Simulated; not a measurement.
# CoS: starts and ends of a spin-polarised SCF

Wanted: the lowest electronic state of CoS in this cell. One SCF may end in a higher state, so several starts are tried. System: CoS, the deposited crystal structure (space group P6_3/mmc); the cell holds 4 atoms. Source: COD entry 9008884; the sample's temperature and pressure aren't taken into account.

Program: an electronic-structure code. Level of theory: DFT PBE, PAW, plane waves, scalar-relativistic. These are calculated values, not measurements.

## 1. The structure to begin with

The structure is hexagonal, space group P6_3/mmc (No. 194). Conventional cell: a = 3.367 Å, b = 3.367 Å, c = 5.160 Å, α = 90.00°, β = 90.00°, γ = 120.00°. Co (site symmetry -3m) has 6 S at 2.33 Å and 2 Co at 2.58 Å as nearest neighbours. Around S (site symmetry -6m2) lie 6 Co at 2.33 Å.

Coordinates:

```
CELL_PARAMETERS angstrom
3.36700 0.00000 0.00000
-1.68350 2.91591 0.00000
0.00000 0.00000 5.16000
ATOMIC_POSITIONS crystal
Co 0.00000 0.00000 0.00000
Co 0.00000 0.00000 0.50000
S 0.33333 0.66667 0.25000
S 0.66667 0.33333 0.75000
```

Atoms are counted from 1 in the order of input.yaml (S4 and so on).

Planned first: parallel moments, plain SCF; opposed moments +-, plain SCF; no spin polarisation; spin on, no moments given (the program may seed its own), plain SCF. What is tried next depends on their ends.

“Plain SCF” means no search for lower states. Ends within 0.2 meV/atom and 0.1 μB count as one state.

The total moment includes the space between the atomic spheres.

## 2. Parallel moments, plain SCF

input.yaml reads:

```yaml
crystal:
  lattice:
    - [3.36700107, 0.0, 0.0]
    - [-1.68350053, 2.91590846, 0.0]
    - [0.0, 0.0, 5.16]
  atoms:
    - { symbol: Co, position: [0.0, 0.0, 0.0], spin: 3.0 }
    - { symbol: Co, position: [0.0, 0.0, 0.5], spin: 3.0 }
    - { symbol: S, position: [0.33333333, 0.66666667, 0.25] }
    - { symbol: S, position: [0.66666667, 0.33333333, 0.75] }
magnetization:
  spin_polarized: true
hamiltonian:
  xc: pbe
  pseudopotentials: { kind: paw }
basis:
  ecutwfc: 420
kpoints:
  mp_grid: { grid: [7, 7, 4] }
scf:
  occupations: { method: gaussian, width: 0.1 }
  lower_state_search: "off"
output:
  forces: true
  stress: true
```

What it wrote, cut to the lines that bear on the results:

```text
[...]
Pseudopotentials: kind: paw
Pseudopotential: Co, paw, valence charge 17, recommended cutoff 420 eV (normal), Co.paw
Pseudopotential: S, paw, valence charge 6, recommended cutoff 420 eV (normal), S.paw
Functional definition: PBE
[...]
Crystal: 4 atoms, lattice volume = 50.660 Å³
Basis set: ecut = 420 eV, 977 PW (Γ), exchange–correlation on 48×48×72 points (8 copies of the dense FFT grid, shifted against one another)
Bands: 32, of which v1, the nominal top of the filled ones, is band 23 counted from 1 (22 counted from 0)
Symmetry: 24 space group operations
Space group: P63/mmc (ITA 194), of the structure as read, at distance tolerance 3.7e-5 Å
Magnetic group: BNS 194.263 (UNI 1493), of the structure as read, at distance tolerance 3.7e-5 Å
k-points: 24 of 196
[...]
Starting moments: Σ|m| = 6 μB on 2 of 4 sites
[...]
SCF iter   1: F=—  HF=-12056.754440 eV  |F-HF|=—  |Δ(HF+E_count)|=         —  Δρ=1.73e-1 (↑8.40e-2 ↓1.73e-1)  dr2=4.43e0  dr2_m=7.44e0  M=2.793 μB ∫|m|=2.922 μB  β_m=0.30  ethr=3.10e-3  ⟨swp⟩=5.9  Hψ=6290  notcnv=0  defer=2
[...]
spin=Collinear: Kerker preconditioning applied to the charge; magnetization (m = ρ↑ − ρ↓) channel mixes plain (no charge-response kernel on spin).
[...]
spin-set hold released at iteration 2 (the charge has settled, or the pull on large starting moments outlasts its swing): the magnetisation degrees of freedom join the quasi-Newton model from the next iteration; the mixer history was flushed
[...]
SCF iter  17: F=-12057.532491 eV  HF=-12057.532491 eV  |F-HF|=1.09e-11  |Δ(HF+E_count)|=  1.18e-10  Δρ=1.54e-7 (↑1.54e-7 ↓1.47e-7)  dr2=2.41e-11  dr2_m=2.77e-12  M=-0.000 μB ∫|m|=0.000 μB  ethr=1.83e-12  ⟨swp⟩=1.0  Hψ=3486  notcnv=0
WARN: the starting moments were not kept: the SCF closed with an absolute magnetisation of 3.5e-6 μB, where they sum to 6 μB in size (2 sites). That is at most 0.1 of that sum. Measured as dr2_m measures the in/out step, that magnetisation stands 8.9e-12 eV from none, at or under the [...]
SCF converged after 17 iterations
Magnetization: -0.0000 μB (23.0000 up, 23.0000 down)
Absolute magnetization: 0.0000 μB (∫|ρ↑−ρ↓|, with the PAW one-centre terms)
Spin contamination: 0.0000 ħ² per cell (⟨S²⟩ above its minimum at these occupations)
Per-site moments (μB) at R_I (Å): [(-1.1479319851349134e-6, 0.9623722010021296), (-1.1479319851122136e-6, 0.9623722010021296), (-3.2953769633310315e-7, 0.9623722010021296), (-3.295376964209593e-7, 0.9623722010021296)]
Free energy (F): -12057.532491 eV
[...]
E sigma→0 (E₀):  -12057.523139 eV
Entropy (-TS):   -0.018704 eV (-4.676 meV/atom)
Fermi energy:    14.450583 eV
[...]
--- Forces (eV/Å), atoms counted from 1 ---
  atom   1  Co    -0.00000000     0.00000000     0.00000000
  atom   2  Co    -0.00000000    -0.00000000     0.00000000
  atom   3  S      0.00000000    -0.00000000     0.00000000
  atom   4  S     -0.00000000     0.00000000     0.00000000
[...]
--- Stress (GPa, compression-positive) ---
       -2.521367      -0.000000       0.000000
       -0.000000      -2.521367       0.000000
        0.000000       0.000000      -2.850498
  P = ⅓ Tr σ = -2.6311 GPa (-26.311 kbar)
```

Run time: 12 s. Hardware: 2 threads of an x86-64 CPU, shared host; peak memory 0.37 GiB.

End: non-magnetic, no gap on the k-mesh.

## 3. Opposed moments +-, plain SCF

input.yaml: that of step 2 with these lines changed.

```diff
@@ -7,3 +7,3 @@
     - { symbol: Co, position: [0.0, 0.0, 0.0], spin: 3.0 }
-    - { symbol: Co, position: [0.0, 0.0, 0.5], spin: 3.0 }
+    - { symbol: Co, position: [0.0, 0.0, 0.5], spin: -3.0 }
     - { symbol: S, position: [0.33333333, 0.66666667, 0.25] }
```

What it wrote, cut to the lines that bear on the results:

```text
[... 12 lines as in an earlier run ...]
Symmetry: 12 space group operations
Space group: P-3m1 (ITA 164), of the structure as read, at distance tolerance 3.7e-5 Å
Magnetic group: BNS 194.269 (UNI 1499), of the structure as read, at distance tolerance 3.7e-5 Å
k-points: 28 of 196
[... 6 lines as in an earlier run ...]
Starting moments: Σ|m| = 6 μB on 2 of 4 sites
Starting magnetic order: altermagnet, g-wave, bulk spin-momentum locking; spin-degenerate planes through Γ normal to [0 0 1], [1 -1 0], [1 2 0], [2 1 0] of the run's lattice
[... 2 lines as in an earlier run ...]
SCF iter   1: F=—  HF=-12056.739747 eV  |F-HF|=—  |Δ(HF+E_count)|=         —  Δρ=1.32e-1 (↑1.32e-1 ↓1.32e-1)  dr2=4.48e0  dr2_m=6.90e0  M=0.000 μB ∫|m|=3.075 μB  β_m=0.30  ethr=3.10e-3  ⟨swp⟩=5.1  Hψ=7045  notcnv=0  defer=8
[...]
[... 1 line as in an earlier run ...]
[...]
[... 1 line as in an earlier run ...]
[...]
SCF iter  23: F=-12057.532491 eV  HF=-12057.532491 eV  |F-HF|=6.76e-9  |Δ(HF+E_count)|=  2.98e-10  Δρ=2.08e-6 (↑2.01e-6 ↓2.08e-6)  dr2=7.31e-9  dr2_m=2.80e-11  M=0.000 μB ∫|m|=0.000 μB  ethr=1.48e-11  ⟨swp⟩=1.6  Hψ=3718  notcnv=0
WARN: the starting moments were not kept: the SCF closed with an absolute magnetisation of 1.9e-5 μB, where they sum to 6 μB in size (2 sites). That is at most 0.1 of that sum. Measured as dr2_m measures the in/out step, that magnetisation stands 4.4e-10 eV from none, at or under the [...]
SCF converged after 23 iterations
Magnetization: 0.0000 μB (23.0000 up, 23.0000 down)
Absolute magnetization: 0.0000 μB (∫|ρ↑−ρ↓|, with the PAW one-centre terms)
Spin contamination: 0.0000 ħ² per cell (⟨S²⟩ above its minimum at these occupations)
Per-site moments (μB) at R_I (Å): [(1.0549429878237834e-5, 0.9623722010021296), (7.16538897349409e-6, 0.9623722010021296), (-1.283838833691187e-7, 0.9623722010021296), (-1.2838388328365762e-7, 0.9623722010021296)]
Free energy (F): -12057.532491 eV
[...]
E sigma→0 (E₀):  -12057.523139 eV
Entropy (-TS):   -0.018704 eV (-4.676 meV/atom)
Fermi energy:    14.450578 eV
[... 26 lines left out: energy terms, forces, stress ...]
```

It took 19 s on 2 threads of an x86-64 CPU, shared host; peak memory 0.39 GiB.

This is the state of step 2 again (non-magnetic), after 23 iterations.

## 4. No spin polarisation

input.yaml: that of step 3 with these lines changed.

```diff
@@ -6,8 +6,6 @@
   atoms:
-    - { symbol: Co, position: [0.0, 0.0, 0.0], spin: 3.0 }
-    - { symbol: Co, position: [0.0, 0.0, 0.5], spin: -3.0 }
+    - { symbol: Co, position: [0.0, 0.0, 0.0] }
+    - { symbol: Co, position: [0.0, 0.0, 0.5] }
     - { symbol: S, position: [0.33333333, 0.66666667, 0.25] }
     - { symbol: S, position: [0.66666667, 0.33333333, 0.75] }
-magnetization:
-  spin_polarized: true
 hamiltonian:
```

What it wrote, cut to the lines that bear on the results:

```text
[... 11 lines as in an earlier run ...]
Bands: 27, of which v1, the nominal top of the filled ones, is band 23 counted from 1 (22 counted from 0)
[... 8 lines as in an earlier run ...]
[...]
[... 2 lines as in an earlier run ...]
SCF iter   1: F=—  HF=-12057.533043 eV  |F-HF|=—  |Δ(HF+E_count)|=         —  Δρ=6.04e-3  dr2=6.75e-3  ethr=1.77e-3  ⟨swp⟩=5.0  Hψ=2638  notcnv=0
[...]
SCF iter   6: F=-12057.532491 eV  HF=-12057.532491 eV  |F-HF|=2.62e-8  |Δ(HF+E_count)|=   4.48e-7  Δρ=1.96e-5  dr2=8.82e-8  ethr=2.17e-10  ⟨swp⟩=3.9  Hψ=2716  notcnv=0
[...]
SCF converged after 6 iterations
Free energy (F): -12057.532491 eV
[...]
E sigma→0 (E₀):  -12057.523139 eV
Entropy (-TS):   -0.018704 eV (-4.676 meV/atom)
Fermi energy:    14.450521 eV
[... 26 lines left out: energy terms, forces, stress ...]
```

Run time: 3.8 s. Hardware: 2 threads of an x86-64 CPU, shared host; peak memory 0.35 GiB.

This is the state of step 2 again (non-magnetic), after 6 iterations.

## 5. Spin on, no moments given (the program may seed its own), plain SCF

input.yaml: that of step 4 with these lines changed.

```diff
@@ -23 +23,3 @@
   stress: true
+magnetization:
+  spin_polarized: true
```

What it wrote, cut to the lines that bear on the results:

```text
band count auto-derived: 30 (N_el = 46.0; filled up to band 23; 28 by the electrons, moments and atoms)
[... 11 lines as in an earlier run ...]
Bands: 30, of which v1, the nominal top of the filled ones, is band 23 counted from 1 (22 counted from 0)
[... 8 lines as in an earlier run ...]
[...]
[... 2 lines as in an earlier run ...]
SCF iter   1: F=—  HF=-12062.693016 eV  |F-HF|=—  |Δ(HF+E_count)|=         —  Δρ=1.54e-1 (↑1.54e-1 ↓1.54e-1)  dr2=4.31e1  dr2_m=0.00e0  M=0.000 μB ∫|m|=0.000 μB  β_m=0.30  ethr=3.10e-3  ⟨swp⟩=5.2  Hψ=2838  notcnv=0
[...]
[... 1 line as in an earlier run ...]
[...]
SCF iter  18: F=-12057.532491 eV  HF=-12057.532491 eV  |F-HF|=1.59e-8  |Δ(HF+E_count)|=   1.25e-7  Δρ=3.67e-6 (↑3.67e-6 ↓3.67e-6)  dr2=2.94e-8  dr2_m=0.00e0  M=0.000 μB ∫|m|=0.000 μB  ethr=2.17e-10  ⟨swp⟩=4.0  Hψ=2174  notcnv=0
[...]
SCF converged after 18 iterations
Magnetization: 0.0000 μB (23.0000 up, 23.0000 down)
Absolute magnetization: 0.0000 μB (∫|ρ↑−ρ↓|)
Spin contamination: 0.0000 ħ² per cell (⟨S²⟩ above its minimum at these occupations)
Per-site moments (μB) at R_I (Å): [(0.0, 0.9623722010021296), (0.0, 0.9623722010021296), (0.0, 0.9623722010021296), (0.0, 0.9623722010021296)]
Free energy (F): -12057.532491 eV
[...]
E sigma→0 (E₀):  -12057.523139 eV
Entropy (-TS):   -0.018704 eV (-4.676 meV/atom)
Fermi energy:    14.450635 eV
[... 26 lines left out: energy terms, forces, stress ...]
```

It took 7.6 s on 2 threads of an x86-64 CPU, shared host; peak memory 0.37 GiB.

This is the state of step 2 again (non-magnetic), after 18 iterations.

## 6. Parallel moments scaled by 1.5, plain SCF

input.yaml: that of step 5 with these lines changed.

```diff
@@ -6,6 +6,8 @@
   atoms:
-    - { symbol: Co, position: [0.0, 0.0, 0.0] }
-    - { symbol: Co, position: [0.0, 0.0, 0.5] }
+    - { symbol: Co, position: [0.0, 0.0, 0.0], spin: 4.5 }
+    - { symbol: Co, position: [0.0, 0.0, 0.5], spin: 4.5 }
     - { symbol: S, position: [0.33333333, 0.66666667, 0.25] }
     - { symbol: S, position: [0.66666667, 0.33333333, 0.75] }
+magnetization:
+  spin_polarized: true
 hamiltonian:
@@ -23,3 +25 @@
   stress: true
-magnetization:
-  spin_polarized: true
```

What it wrote, cut to the lines that bear on the results:

```text
[... 11 lines as in an earlier run ...]
Bands: 33, of which v1, the nominal top of the filled ones, is band 23 counted from 1 (22 counted from 0)
[... 10 lines as in an earlier run ...]
Starting moments: Σ|m| = 9 μB on 2 of 4 sites
[... 2 lines as in an earlier run ...]
[...]
SCF iter   1: F=—  HF=-12053.999630 eV  |F-HF|=—  |Δ(HF+E_count)|=         —  Δρ=1.97e-1 (↑1.60e-1 ↓1.97e-1)  dr2=9.48e-1  dr2_m=1.47e1  M=4.519 μB ∫|m|=4.539 μB  β_m=0.30  ethr=2.09e-3  ⟨swp⟩=1.0  Hψ=8589  notcnv=0
[...]
[... 1 line as in an earlier run ...]
[...]
spin-set hold released at iteration 11 (site moments contracting): the magnetisation degrees of freedom join the quasi-Newton model from the next iteration; the mixer history was flushed
[...]
SCF iter  24: F=-12057.532491 eV  HF=-12057.532491 eV  |F-HF|=1.46e-11  |Δ(HF+E_count)|=  4.49e-10  Δρ=3.91e-7 (↑1.85e-7 ↓3.91e-7)  dr2=5.37e-11  dr2_m=2.56e-11  M=-0.000 μB ∫|m|=0.000 μB  ethr=1.00e-12  ⟨swp⟩=1.0  Hψ=4044  notcnv=0
WARN: the starting moments were not kept: the SCF closed with an absolute magnetisation of 3.8e-5 μB, where they sum to 9 μB in size (2 sites). That is at most 0.1 of that sum. Measured as dr2_m measures the in/out step, that magnetisation stands 1.6e-9 eV from none, at or under the [...]
SCF converged after 24 iterations
Magnetization: -0.0000 μB (23.0000 up, 23.0000 down)
Absolute magnetization: 0.0000 μB (∫|ρ↑−ρ↓|, with the PAW one-centre terms)
Spin contamination: 0.0000 ħ² per cell (⟨S²⟩ above its minimum at these occupations)
Per-site moments (μB) at R_I (Å): [(-1.7573575589067012e-5, 0.9623722010021296), (-1.7573575589050563e-5, 0.9623722010021296), (5.452928919228777e-7, 0.9623722010021296), (5.452928919182199e-7, 0.9623722010021296)]
Free energy (F): -12057.532491 eV
[...]
E sigma→0 (E₀):  -12057.523139 eV
Entropy (-TS):   -0.018704 eV (-4.676 meV/atom)
Fermi energy:    14.450584 eV
[... 26 lines left out: energy terms, forces, stress ...]
```

Run time: 16 s. Hardware: 2 threads of an x86-64 CPU, shared host; peak memory 0.37 GiB.

The run ends in the same state as step 2 (non-magnetic); it took 24 iterations.

## 7. Comparing the starts

| step | iterations | state | moments of Co1 Co2 (μB) | total (μB) | gap (eV) | pressure (GPa) | above lowest (meV/atom) |
| --- | --- | --- | --- | --- | --- | --- | --- |
| 2 | 17 | 1 | 0.00 0.00 | 0.00 | none | -2.6 | 0.0 |
| 3 | 23 | 1 | 0.00 0.00 | 0.00 | none | -2.6 | 0.0 |
| 4 | 6 | 1 | 0.00 0.00 | 0.00 | none | -2.6 | 0.0 |
| 5 | 18 | 1 | 0.00 0.00 | 0.00 | none | -2.6 | 0.0 |
| 6 | 24 | 1 | 0.00 0.00 | 0.00 | none | -2.6 | 0.0 |

States are numbered from the lowest. Starts by step: 2 parallel moments, plain SCF; 3 opposed moments +-, plain SCF; 4 no spin polarisation; 5 spin on, no moments given (the program may seed its own), plain SCF; 6 parallel moments scaled by 1.5, plain SCF.

The 5 runs of this session took 58 s in all, from 3.8 s to 19 s each.

Decimal logarithm of the largest residual (eV) by iteration, counted through all cycles of a run:

| iteration | step 2 | step 3 | step 4 | step 5 | step 6 |
| --- | --- | --- | --- | --- | --- |
| 1 | 0.9 | 0.8 | -2.2 | 1.6 | 1.2 |
| 2 | 0.7 | 0.6 | -2.8 | 0.4 | 1.0 |
| 3 | 0.6 | 0.6 | -3.8 | 1.3 | 0.8 |
| 4 | 0.1 | 0.2 | -5.4 | 0.4 | 0.6 |
| 5 | -0.8 | -0.2 | -5.5 | 0.2 | 0.6 |
| 7 | -1.7 | -1.1 | - | -1.1 | 0.2 |
| 9 | -2.6 | -1.7 | - | -1.2 | 0.0 |
| 11 | -3.4 | -2.5 | - | -2.3 | -0.3 |
| 14 | -6.4 | -3.5 | - | -3.7 | -1.4 |
| 16 | -9.1 | -6.2 | - | -5.3 | -2.5 |
| 18 | - | -5.6 | - | -7.5 | -3.7 |
| 20 | - | -7.9 | - | - | -6.1 |
| 22 | - | -8.2 | - | - | -7.8 |
| 24 | - | - | - | - | -10.3 |

## 8. Summary of results

| quantity | value |
| --- | --- |
| distinct states | 1 from 5 converged runs |
| lowest state | non-magnetic |
| total moment | 0.00 μB per cell |
| gap on the k-mesh | none |
| pressure | -2.6 GPa |
| largest force | 0.000 eV/Å |

In words: Distinct end states: 1, from 5 converged runs. Spin polarisation gains nothing here: every starting moment dies out. The search isn't exhaustive: larger magnetic cells and non-collinear orders weren't tried.
